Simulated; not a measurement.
## Rb₂P₃: reading a single point

```yaml
crystal:
  lattice:
    - [-4.87077, 0.00000, 4.55198]
    - [4.87077, 0.00000, 4.55198]
    - [0.00000, 7.39078, 4.55198]
  atoms:
    - { symbol: Rb, position: [0.71800, 0.28200, 0.00000] }
    - { symbol: Rb, position: [0.28200, 0.71800, 0.00000] }
    - { symbol: Rb, position: [0.75000, 0.25000, 0.50000] }
    - { symbol: Rb, position: [0.25000, 0.75000, 0.50000] }
    - { symbol: P, position: [0.13330, 0.13330, 0.14700] }
    - { symbol: P, position: [0.28030, 0.28030, 0.85300] }
    - { symbol: P, position: [0.86670, 0.86670, 0.85300] }
    - { symbol: P, position: [0.71970, 0.71970, 0.14700] }
    - { symbol: P, position: [0.85190, 0.85190, 0.29620] }
    - { symbol: P, position: [0.14810, 0.14810, 0.70380] }
```

Level: r2SCAN, no spin polarisation; 500 eV; 4×4×4 Γ-centred mesh; methfessel-paxton occupations (width 0.0411 eV); the program, fixed geometry.

Problem. Where is the largest force?

Solution. The largest is on P9 (and as large on other atoms): 0.29 eV/Å, components (0.00, -0.29, 0.00). It makes 60° with the line to a nearest neighbour, P5 at 2.18 Å.

Problem. What is the formation energy?

Solution. -0.57 eV an atom against the elements' usual phases (free molecules for gases, crystals otherwise, with no correction for O₂ or N₂), so it is bound against them; other compounds may still compete. Relaxing would lower it.

Problem. What is the character of the valence top and the conduction bottom?

Solution. Within 0.7 eV of the edges, the states project mainly on P p (90 %) below the gap and on P p (68 %) above it.

Problem. Is the cell too large or too small?

Solution. The pressure is -0.8 GPa (compression positive), so with the atoms held at these fractions the cell would first shrink.

Problem. Metal or insulator? Give the gap.

Solution. The gap is 0.96 eV, direct at the points sampled.

Problem. Give the Bader charges.

Solution. Bader charges in e: Rb +0.79, P -0.53. In the mean Rb gives up most and P takes most.

Origin: a database entry at a rescaled volume.

The run behind this (10 atoms in its input) took 2.1 min (wall time) on one thread (processor not recorded). The program was a development build.
